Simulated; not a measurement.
# ZrIr (Pm-3m): further runs

One crystal, ZrIr, is run at these levels: PBEsol, RPBE; tasks: single point.

All numbers are computed with an electronic-structure code; they aren't measurements. Logs are shortened: lines on timing, memory, paths and dates and some standing lists are left out, and cuts for length are marked.

**1. Starting point**

The structure is cubic, space group Pm-3m (No. 221). Conventional cell: a = 3.318 Å, b = 3.318 Å, c = 3.318 Å, α = 90.00°, β = 90.00°, γ = 90.00°. Ir (site symmetry m-3m) is surrounded by 8 Zr at 2.87 Å. Around Zr (site symmetry m-3m) lie 8 Ir at 2.87 Å.

**2. Single point, PBEsol**

input.yaml

```yaml
crystal:
  lattice:
    - [3.318, 0.0, 0.0]
    - [0.0, 3.318, 0.0]
    - [0.0, 0.0, 3.318]
  atoms:
    - { symbol: Ir, position: [0.0, 0.0, 0.0] }
    - { symbol: Zr, position: [0.5, 0.5, 0.5] }
kpoints:
  mp_grid: { grid: [8, 8, 8] }
scf:
  occupations: { method: gaussian, width: 0.05 }
hamiltonian:
  xc: pbesol
  pseudopotentials: { kind: all_electron, lapw: { basis_error: 0.001 } }
output:
  forces: true
  stress: true
  eigenvalues: true
```

Potentials or basis: all-electron LAPW, scalar-relativistic.

The run is started by

```bash
$ dft run input.yaml --threads 1 --pin off --max-ram 3072MiB --backend cpu --events-out ev --progress --plain --runs-dir out
```

What it wrote:

```text
Warning: RAYON_NUM_THREADS=1 ignored (pool sized by the plan → 1); use --threads N
LAPW: plane waves up to 7.711 Å⁻¹, error target 1.0e-3 eV per atom; small_component_spin mean_spin; Zr in spheres of 1.385 Å, 28 of its electrons in bands, Dirac shells []; Ir in spheres of 1.488 Å, 41 of its electrons in bands, Dirac shells [] (how accurate: hamiltonian.pseudopotentials.lapw.basis_error, Limitations)
Engine: dft, aarch64-unknown-linux-gnu
Pseudopotentials: kind: all_electron
Pseudopotential: Ir, LAPW, valence charge 41, lapw/all_electron/scalar/gaussian/Ir, Koelling and Harmon's equation, gaussian nucleus
Pseudopotential: Zr, LAPW, valence charge 28, lapw/all_electron/scalar/gaussian/Zr, Koelling and Harmon's equation, gaussian nucleus
Functional definition: PBEsol
  exchange = pbesol_x
  correlation = pbesol_c
Crystal: 2 atoms, lattice volume = 36.528 Å³
Basis set: ecut = 226.5423102925076 eV, 257 PW (Γ), exchange–correlation at level 2
Bands: 42, of which v1, the nominal top of the filled ones, is band 35 counted from 1 (34 counted from 0)
Symmetry: 48 space group operations
Space group: Pm-3m (ITA 221), of the structure as read, at distance tolerance 3.3e-5 Å
k-points: 35 of 512
Non-local potential: Ir, projectors of the file, none
Non-local potential: Zr, projectors of the file, none
Initial density: superposition of atomic densities (chi_scale 0.1, normalization cell, long waves kept (reshape's long-wave potential 0.00 eV rms))
Initial wavefunctions: plane waves of lowest kinetic energy (no species holds an atomic orbital)
Functional: x = pbesol(κ = 0.804, μ = 0.12345679012345678), c = pbesol(β = 0.046)
iter 1 solved again at ethr=1.39e-3 eV; its pass at ethr=1.00e-1 eV (dr2=9.56e-1 eV) is discarded
SCF iter   1: F=—  HF=-582763.526976 eV  |F-HF|=—  |Δ(HF+E_count)|=         —  Δρ=3.61e-2  dr2=9.56e-1  ethr=1.39e-3  ⟨swp⟩=2.1  Hψ=8982  notcnv=0
preconditioner: auto → Kerker (q_TF=auto, 3.033 Å⁻¹)  [metal: Δε(μ)=0.026 eV  Ē_g=15.696 eV  σ=0.050 eV  W_gap=0.29  n_scr=18 (ndim 8)  ℏωp=26.8 eV  f_vac=0.000  D(μ)=1.43/eV (n_scr^D=6)]
iter 2 solved again at ethr=8.59e-5 eV; its pass at ethr=1.39e-3 eV (dr2=5.93e-2 eV) is discarded
SCF iter   2: F=—  HF=-582763.218808 eV  |F-HF|=—  |Δ(HF+E_count)|=   3.08e-1  Δρ=1.26e-2  dr2=5.92e-2  ethr=8.59e-5  ⟨swp⟩=2.0  Hψ=7388  notcnv=0
preconditioner: auto → Resta (q_TF=auto, 3.033 Å⁻¹)  ε∞=8.5  [insulator: Δε(μ)=0.116 eV  Ē_g=8.105 eV  σ=0.050 eV  W_gap=0.69  n_scr=18 (ndim 8)  ℏωp=22.2 eV  f_vac=0.000  D(μ)=1.99/eV (n_scr^D=18)  ε∞_Penn≈8.5]
SCF iter   3: F=—  HF=-582763.221349 eV  |F-HF|=—  |Δ(HF+E_count)|=   2.54e-3  Δρ=1.88e-2  dr2=2.91e-1  ethr=8.58e-5  ⟨swp⟩=2.0  Hψ=4455  notcnv=0
SCF iter   4: F=—  HF=-582763.161511 eV  |F-HF|=—  |Δ(HF+E_count)|=   5.98e-2  Δρ=6.05e-3  dr2=2.37e-2  ethr=8.58e-5  ⟨swp⟩=2.0  Hψ=4231  notcnv=0
SCF iter   5: F=—  HF=-582763.161353 eV  |F-HF|=—  |Δ(HF+E_count)|=         —  Δρ=1.46e-3  dr2=5.55e-4  ethr=3.44e-5  ⟨swp⟩=2.0  Hψ=4104  notcnv=0
the basis was enlarged: its passes take 257.3 KiB over the memory plan, 1 of 1 planned eigensolver slots
SCF iter   6: F=—  HF=-582763.159773 eV  |F-HF|=—  |Δ(HF+E_count)|=   1.58e-3  Δρ=6.33e-4  dr2=1.00e-4  ethr=8.05e-7  ⟨swp⟩=2.0  Hψ=4369  notcnv=0
SCF iter   7: F=—  HF=-582763.159758 eV  |F-HF|=—  |Δ(HF+E_count)|=   1.48e-5  Δρ=3.16e-4  dr2=4.63e-5  ethr=1.45e-7  ⟨swp⟩=2.0  Hψ=4369  notcnv=0
SCF iter   8: F=—  HF=-582763.159755 eV  |F-HF|=—  |Δ(HF+E_count)|=   2.80e-6  Δρ=1.50e-4  dr2=1.38e-5  ethr=6.71e-8  ⟨swp⟩=2.0  Hψ=4369  notcnv=0
SCF iter   9: F=—  HF=-582763.159753 eV  |F-HF|=—  |Δ(HF+E_count)|=   2.47e-6  Δρ=1.96e-5  dr2=1.41e-7  ethr=2.01e-8  ⟨swp⟩=2.0  Hψ=4369  notcnv=0
SCF iter  10: F=-582763.159753 eV  HF=-582763.159753 eV  |F-HF|=2.21e-9  |Δ(HF+E_count)|=   2.50e-8  Δρ=2.93e-6  dr2=2.28e-9  ethr=2.04e-10  ⟨swp⟩=2.0  Hψ=4369  notcnv=0
SCF 1 converged in 10 iterations: F = -582763.159753 eV  dr2 = 2.28e-9
SCF converged after 10 iterations
Free energy (F): -582763.159753 eV
Harris-Foulkes:  -582763.159753 eV  (|F-HF|=2.21e-9)
Internal energy: -582763.156485 eV  (E = F + TS)
E sigma→0 (E₀):  -582763.158119 eV
Entropy (-TS):   -0.003268 eV (-1.634 meV/atom)
Fermi energy:    22.432371 eV
--- Per-component energies (eV) ---
  E_band       = -6440.490806
  E_kinetic    = 649701.343317
  E_xc         = -12392.280135
  E_electrostatic = -1220072.219666  (all electrons and nuclei)
  E_smearing   = -0.003268  (= −TS)
  E_closure    = 0.000000  (closes the sum)
  E_atoms      = -582743.621353  (free atoms, spherical and without spin; not in F)
  Σ components = -582763.159753   (vs F -582763.159753, Δ=0.00e0)
  Basis errors (estimates in eV, not in F): energy 2.5e-4 per atom: plane waves 2.1e-4 (1.1e-4 summed), levels above the bands 0.0e0, relativity 3.4e-8, radial functions 4.5e-5, core shells 9.2e-7; eigenvalues (radial functions only) 2.7e-6; not estimated: angular momenta, meshes, grids; target (lapw.basis_error) 1.0e-3; muffin-tin radii Zr 1.385 Å, Ir 1.488 Å
--- Forces (eV/Å), atoms counted from 1 ---
  atom   1  Ir    -0.00000000     0.00000000    -0.00000000
  atom   2  Zr    -0.00000000     0.00000000     0.00000000
  max |Σ_I F_I| component: 8.81e-30 eV/Å
--- Stress (GPa, compression-positive) ---
       -8.531684       0.000000       0.000000
        0.000000      -8.531684       0.000000
        0.000000       0.000000      -8.531684
  P = ⅓ Tr σ = -8.5317 GPa (-85.317 kbar)
--- Band table (eV; the first three rows and the last of 35) ---
  k-point 0: bands = ["-289.4964", "-289.4964", "-289.4964", "-262.2795", "-262.2795", "-262.2546", "-262.2546", "-262.2546", "-146.9307", "-146.9307", "-146.9249", "-146.9249", "-146.9249", "-69.7464", "-34.1517", "-34.1517", "-34.1517", "-34.1381", "-34.1381", "-34.1381", "-34.1214", "-26.8501", "-26.5859", "-26.5859", "-26.5859", "-4.7248", "-4.7248", "-4.7248", "14.2730", "17.1214", "17.1214", "20.0742", "20.0742", "20.0742", "23.7352", "23.7352", "26.6597", "26.6597", "26.6597", "29.6385", "29.6385", "29.6385"]
  k-point 1: bands = ["-289.4964", "-289.4964", "-289.4964", "-262.2795", "-262.2795", "-262.2546", "-262.2546", "-262.2546", "-146.9307", "-146.9307", "-146.9249", "-146.9249", "-146.9249", "-69.7462", "-34.1518", "-34.1517", "-34.1517", "-34.1381", "-34.1380", "-34.1380", "-34.1214", "-26.8701", "-26.5853", "-26.5853", "-26.5671", "-4.7900", "-4.7222", "-4.7222", "14.5872", "17.2623", "17.3502", "20.0400", "20.0400", "20.1572", "23.3917", "23.8441", "25.6780", "25.6780", "26.4607", "28.6505", "30.9615", "30.9615"]
  k-point 2: bands = ["-289.4964", "-289.4964", "-289.4964", "-262.2795", "-262.2795", "-262.2546", "-262.2546", "-262.2546", "-146.9307", "-146.9307", "-146.9249", "-146.9249", "-146.9249", "-69.7458", "-34.1520", "-34.1517", "-34.1517", "-34.1381", "-34.1380", "-34.1380", "-34.1214", "-26.9110", "-26.5837", "-26.5837", "-26.5288", "-4.9441", "-4.7159", "-4.7159", "15.4587", "17.6617", "17.9136", "19.9770", "19.9770", "20.3757", "22.5408", "23.8542", "24.3047", "24.3047", "25.9750", "27.1649", "33.3574", "33.3574"]
  k-point 34: bands = ["-289.4964", "-289.4964", "-289.4964", "-262.2795", "-262.2795", "-262.2546", "-262.2546", "-262.2546", "-146.9307", "-146.9307", "-146.9249", "-146.9249", "-146.9249", "-69.7432", "-34.1520", "-34.1520", "-34.1520", "-34.1379", "-34.1379", "-34.1379", "-34.1215", "-26.7545", "-26.6227", "-26.6227", "-26.6227", "-5.0520", "-5.0520", "-5.0520", "18.9187", "18.9187", "18.9187", "20.0006", "20.0006", "20.0006", "21.8276", "21.8276", "25.1619", "26.9421", "26.9421", "31.8416", "31.8416", "31.8416"]
```

Run time: 12 s. Hardware: 1 thread of Arm Neoverse V2, shared host; peak memory 0.33 GiB.

Results:

```
Free energy            : -582763.1598 eV
Pressure               : -8.5 GPa
Band gap on the k mesh : none (metal or under the smearing width)
```

Spin-orbit coupling is left out, which matters for the levels of Ir.

**3. Single point, RPBE**

input.yaml, as its differences from that of step 2:

```diff
@@ -13,3 +13,3 @@
 hamiltonian:
-  xc: pbesol
+  xc: rpbe
   pseudopotentials: { kind: all_electron, lapw: { basis_error: 0.001 } }
```

Potentials or basis: all-electron LAPW, scalar-relativistic.

The run is started by

```bash
$ dft run input.yaml --threads 1 --pin off --max-ram 3072MiB --backend cpu --events-out ev --progress --plain --runs-dir out
```

Wall time 12 s (1 thread of Arm Neoverse V2, shared host); peak memory 0.33 GiB.

The run converged. Its results:

- Free energy: -582974.9657 eV
- Pressure: 1.0 GPa
- Band gap on the k mesh: none (metal or under the smearing width)

Levels at points of the mesh, in eV from the Fermi level:
```tsv
k point	band 31	band 32	band 33	band 34	band 35	band 36	band 37	band 38
(0.00, 0.00, 0.00)	-5.30	-2.37	-2.37	-2.37	1.30	1.30	4.18	4.18
(0.00, 0.00, -0.50)	-3.82	-2.50	-2.50	-1.70	-1.33	-0.15	0.54	0.54
(0.00, -0.50, -0.50)	-3.77	-3.77	-0.68	-0.45	0.62	0.62	1.92	4.32
(-0.50, -0.50, -0.50)	-3.53	-2.43	-2.43	-2.43	-0.61	-0.61	2.80	4.47
```

The run has no spin-orbit coupling, so splittings on Ir are missing.
